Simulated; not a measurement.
InTe, DFT, LDA, all-electron LAPW, scalar-relativistic, run on 1 thread of Intel(R) Xeon(R) Platinum 8488C (Sapphire Rapids) on a shared host.

The geometry is COD entry 1537671, unchecked; take it as a test cell. The listed cell was then made from it by scaling, straining or moving an atom.

Command: `dft run input.yaml --threads 1 --pin off --max-ram 3072MiB --backend cpu --events-out ev --progress --plain --runs-dir out`

```yaml
crystal:
  lattice:
    - [3.61, -0.0361, -0.0361]
    - [-0.0361, 3.61, -0.0361]
    - [-0.0361, -0.0361, 3.61]
  atoms:
    - { symbol: In, position: [0.0, 0.0, 0.0] }
    - { symbol: Te, position: [0.5, 0.5, 0.5] }
kpoints:
  mp_grid: { grid: [10, 10, 10] }
  band_path:
    path:
      - [0.0, 0.0, 0.0]
      - [0.5, 0.0, 0.0]
      - [0.5, -0.5, 0.5]
      - [0.4804921086, -0.5195078914, 0.4804921086]
      - [0.4804921086, 0.4804921086, 0.4804921086]
      - [0.0, 0.0, 0.0]
      - [0.5, -0.5, 0.0]
    npoints: 5
scf:
  occupations: { method: fermi_dirac, width: 0.05 }
hamiltonian:
  xc: lda
  pseudopotentials: { kind: all_electron, lapw: { basis_error: 0.001 } }
output:
  forces: true
  stress: true
  eigenvalues: true
```

Task: How large is the problem that the program sets up?

Result: 116 irreducible k-points, 299 plane waves at Γ, 27 bands.

Task: Estimate the wall time and the peak memory.

Result: 23 s of wall time for 9 SCF iterations, with a peak of 0.49 GiB. Times on shared machines scatter by tens of per cent.
